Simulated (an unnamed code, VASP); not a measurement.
Two plane-wave programs on SrTe

```xyz
2
Lattice="4.0605 0.0000 0.0000 0.0000 4.0605 0.0000 0.0000 0.0000 4.0605" Properties=species:S:1:pos:R:3 pbc="T T T"
Te    2.0302    2.0302    2.0302
Sr    0.0000    0.0000    0.0000
```

Change from the starting cell: volume scaled by 0.98.

Alike in both runs: task single point; functional PBE; k mesh 7 × 7 × 7; occupations fermi-dirac, width 0.05 eV; no spin polarisation.

|  | VASP | unnamed code |
| --- | --- | --- |
| version | VASP 6.6.1 | unnamed code |
| potentials or method | VASP PAW PBE potentials, release 64 (Te, Sr_sv) | unnamed-code PAW |
| plane-wave cutoff (eV) | 520 | 420 |
| valence electrons in the cell | 16 | 26 |

VASP gave:

* gap on the k mesh at the Fermi level (eV): 0.84
* least direct gap on the mesh (eV): 0.84
* pressure (GPa): 0.8

Question: Which values does the unnamed code return?

Answer: gap on the k mesh at the Fermi level (eV): 0.86; least direct gap on the mesh (eV): 0.86; pressure (GPa): 0.7.

The two sets of potentials don't hold the same shells in valence.

Caveats: spin-orbit coupling is left out, which moves the levels of the heavy elements; an odd mesh through Γ misses points on the zone boundary, where band edges often lie (VASP); odd divisions of the mesh miss points on the zone boundary, where band edges often lie, so the gap on the mesh can be too wide (unnamed code).

Time and hardware:

- unnamed code: 0.84 s of wall time on 2 threads of an Arm Neoverse V2, started by `dft run input.yaml --threads 2 --pin off --max-ram 5120MiB --backend cpu --events-out ev --progress --plain --runs-dir out`.

Each run was timed once on a shared host, so it is rough. A run may also have computed things that aren't shown. The unnamed code was a development build.
